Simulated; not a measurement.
A 4-atom cell of AlGaN2 (P3m1) from a materials database, relaxed with r2SCAN. The symmetry is P3m1 (No. 156, trigonal); a = 3.143 Å, c = 5.093 Å in the conventional setting, 10.90 Å³ an atom. Al has 4 N at 1.89–1.90 Å; Ga has 4 N at 1.93–1.96 Å; N has 3 Al at 1.90 Å and 1 Ga at 1.96 Å; N has 1 Al at 1.89 Å and 3 Ga at 1.93 Å.

The axes x, y and z are those of this cell:
```
Al Ga N
1.0
     3.14342    0.00000    0.00000
    -1.57171    2.72229    0.00000
     0.00000    0.00000    5.09298
Al Ga N
1 1 2
Direct
  0.00000 0.00000 0.99933
  0.66667 0.33333 0.49733
  0.66667 0.33333 0.11218
  0.00000 0.00000 0.62757
```

Unstrained: The PBE gap is direct at Γ: 2.895 eV. r2SCAN gives a direct gap of 3.395 eV at Γ. HSE06 gives a direct gap of 4.211 eV at Γ. Meshes: PBE 12×12×6, r2SCAN 12×12×6, HSE06 6×6×4. Strains are changes of length per length, and xy shears are angles. After each strain the atoms were relaxed again with r2SCAN within the symmetry that the strain leaves, so tilts or polar shifts that break it weren't tested; points keep the names that they have in the unstrained zone. Calculated for a static, non-magnetic cell.

Task: Apply biaxial +4.3 % in x and y, z held. How far does the gap move, against the unstrained cell?

Result: PBE: the gap goes from 2.895 to 2.226 eV (-0.669 eV); least and direct gap lie within 0.04 eV, so its kind isn't settled; with r2SCAN the top three valence levels at Γ, grouped 2+1 from the top over 127 meV, become 1+2 over 153 meV. r2SCAN: the gap goes from 3.395 to 2.692 eV (-0.703 eV); least and direct gap lie within 0.04 eV, so its kind isn't settled. HSE06: the gap goes from 4.211 to 3.481 eV (-0.730 eV); least and direct gap lie within 0.04 eV, so its kind isn't settled. The r2SCAN energy rises by 59.3 meV an atom.

Task: Apply xy shear, engineering strain (angle) -5.14 %. How far does the gap move, against the unstrained cell?

Result: PBE: the gap goes from 2.895 to 2.701 eV (-0.194 eV); with r2SCAN the top three valence levels at Γ, grouped 2+1 from the top over 127 meV, become 1+1+1 over 353 meV. r2SCAN: the gap goes from 3.395 to 3.197 eV (-0.198 eV). HSE06: the gap goes from 4.211 to 4.018 eV (-0.193 eV). The r2SCAN energy rises by 11.2 meV an atom.

Task: Estimate what isotropic -4.21 % on every length does to the gap.

Result: PBE: the gap goes from 2.895 to 3.829 eV (+0.934 eV); with r2SCAN the top three valence levels at Γ, grouped 2+1 from the top over 127 meV, become 2+1 over 203 meV. r2SCAN: the gap goes from 3.395 to 4.376 eV (+0.981 eV). HSE06: the gap goes from 4.211 to 5.262 eV (+1.051 eV). The r2SCAN energy rises by 126.4 meV an atom.

Task: Estimate what uniaxial +1.36 % along y, other directions held does to the gap.

Result: PBE: the gap goes from 2.895 to 2.776 eV (-0.119 eV); with r2SCAN the top three valence levels at Γ, grouped 2+1 from the top over 127 meV, become 1+1+1 over 117 meV. r2SCAN: the gap goes from 3.395 to 3.270 eV (-0.125 eV). HSE06: the gap goes from 4.211 to 4.081 eV (-0.130 eV). The r2SCAN energy rises by 2.4 meV an atom.

The meshes of the hybrids are coarse, so their gaps aren't converged to the digits shown.

The splittings at Γ are without spin-orbit coupling, which regroups them where it is of like size or larger.

Wall times with 4 atoms in the input: PBE single point (5 runs), 2.9 to 13 s each; r2SCAN single point (5 runs), 6.3 to 33 s each; HSE06 single point (5 runs), 40 to 96 s each. They ran on 4 threads of Intel Xeon at 2.7 GHz. Launch command: `dft run input.yaml --threads 4 --pin off --max-ram 4608MiB --backend cpu --events-out ev --progress --plain --runs-dir out`. Each time covers all that its run computed. The hosts were shared, and the program was a development build.
